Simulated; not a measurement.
# A family in space group P6_3/mmc

These are results of DFT, PBE, all-electron LAPW, scalar-relativistic, not measurements.

All cells have space group P6_3/mmc and are held fixed (conventional cell and sites). Prototypes and MP cells are computed structures that needn't be known or stable phases of these compounds. Gaps are the smallest over the k mesh and a high-symmetry path; Bader charges come from PAW runs of the same cells. Open d or f shells run without spin or U come out metallic where the real compound may not be. Semilocal functionals give too small gaps and can close them; gaps under 0.4 eV may also close off the mesh. Rows with a moment start ferromagnetic; other orders may lie lower, and can open a gap.

VSe: a = 3.58 Å, b = 3.58 Å, c = 5.99 Å, α = 90.00°, β = 90.00°, γ = 120.00°; V 2a (0.000 0.000 0.000), Se 2c (0.333 0.667 0.250); 11×11×6 mesh, smearing 0.08 eV, COD 1538290, reported, may be off
TiSe: a = 3.56 Å, b = 3.56 Å, c = 6.22 Å, α = 90.00°, β = 90.00°, γ = 120.00°; Ti 2a (0.000 0.000 0.000), Se 2c (0.333 0.667 0.250); 12×12×6 mesh, smearing 0.08 eV, COD 9008919, reported
NiSe: a = 3.66 Å, b = 3.66 Å, c = 5.36 Å, α = 90.00°, β = 90.00°, γ = 120.00°; Ni 2a (0.000 0.000 0.000), Se 2c (0.333 0.667 0.250); 13×13×8 mesh, smearing 0.08 eV, COD 9008904, reported

| compound | P (GPa) | gap (eV) | cell moment (μB) | Bader charges (e) |
| --- | --- | --- | --- | --- |
| VSe | 5.1 | none | 4.1 | V +1.09, Se -1.09 |
| TiSe | 4.7 | none | unpolarised run | Ti +1.30, Se -1.30 |

(1) Predict the row of NiSe (spin-polarised from parallel starts).

Results:

(1) P (GPa): -0.2, gap (eV): none, cell moment (μB): 0.0, Bader charges (e): Ni +0.36, Se -0.36.

Run times: 6 timed runs behind this (inputs of 4 atoms) took 29 s to 1.7 min of wall time each (median 39 s), on one thread (processor not recorded). The program was a development build.
